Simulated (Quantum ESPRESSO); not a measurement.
Crystal: ZnSe (Stilleite).

```
CELL_PARAMETERS angstrom
0.00000 2.83380 2.83380
2.83380 0.00000 2.83380
2.83380 2.83380 0.00000
ATOMIC_POSITIONS crystal
Se 0.75000 0.75000 0.75000
Zn 0.00000 0.00000 0.00000
```

Base run:

| Quantity | Value |
| --- | --- |
| Program | Quantum ESPRESSO 7.5 |
| Functional | PBEsol |
| Potentials or basis | PseudoDojo 0.4.1 SR PBEsol standard |
| Cutoff | 1170 eV |
| Density cutoff | 4680 eV |
| k mesh | 8 × 8 × 8 |
| Occupations | fermi-dirac, width 0.05 eV |
| Spin | no spin polarisation |

Its results: band gap on the k mesh 1.17 eV, direct.

**Question.** The run is repeated on the same cell with these changes: functional from PBEsol to LDA; potentials or basis from PseudoDojo 0.4.1 SR PBEsol standard to PseudoDojo 0.4.1 SR LDA standard. What comes out?

**Answer.** Band gap on the k mesh 1.03 eV, direct.

Wall times with 2 atoms in the input: LDA band structure, 1.9 min; PBEsol band structure, 2 min. They ran on one thread of Arm Neoverse V1. This isn't a like-for-like benchmark. The hosts were shared with other jobs, which can slow a run.
